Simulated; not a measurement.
The system is ScF3.

```
CELL_PARAMETERS angstrom
4.01245 0.00000 0.00000
0.00000 4.01245 0.00000
0.00000 0.00000 4.01245
ATOMIC_POSITIONS crystal
Sc 0.00000 0.00000 0.00000
F 0.00000 0.00000 0.50000
F 0.00000 0.50000 0.00000
F 0.50000 0.00000 0.00000
```

```yaml
Program: an electronic-structure code
Task: relaxation of cell and atoms
Functional: RPBE
Potentials_or_basis: built-in PAW
Cutoff: "420 eV (not typed: the program's choice for these potentials)"
k_mesh: 7 × 7 × 7
Occupations: fermi-dirac, width 0.05 eV
Spin: no spin polarisation
```

At the start: volume 16.15 Å³/atom.

Problem. How do energy, volume and symmetry change on relaxing?

Solution. It ends after 8 steps and the volume is 17.30 Å³/atom (+7.1 %); space group Pm-3m (No. 221, to 0.05 Å).

Step by step:
```
step  energy change (eV)  largest force (eV/Å)  volume (Å³)
   1              0.0000                0.0000        64.60
   2             -0.0667                0.0000        67.50
   3             -0.0705                0.0000        68.68
   4             -0.0703                0.0000        68.76
   5             -0.0886                0.0000        68.76
   6             -0.0883                0.0000        69.16
   7             -0.0881                0.0000        69.21
   8             -0.0894                0.0000        69.21
```

Final structure:
```xyz
4
Lattice="4.1057 0.0000 0.0000 0.0000 4.1057 0.0000 0.0000 0.0000 4.1057" Properties=species:S:1:pos:R:3 pbc="T T T"
Sc    0.0000    0.0000    0.0000
F     0.0000    0.0000    2.0528
F     0.0000    2.0528    0.0000
F     2.0528    0.0000    0.0000
```

Caveat: the plane-wave basis is chosen anew once the cell has moved, so the energies of steps on either side of that aren't comparable; the pressure holds a Pulay correction of +0.4 GPa for the finite cutoff; the PAW data sets come from PBE, with cores solved anew for the run's functional, which leaves a small shift of forces and pressure.

Cost: the RPBE cell relaxation behind this (4 atoms in its input) took 11 s (wall time) on 2 threads of Intel Xeon at 2.7 GHz, with a peak memory of 0.37 GiB. Launch command: `dft run input.yaml --threads 2 --pin off --max-ram 5632MiB --backend cpu --events-out ev --progress --plain --runs-dir out`. The host was shared with other jobs. The program was a development build.
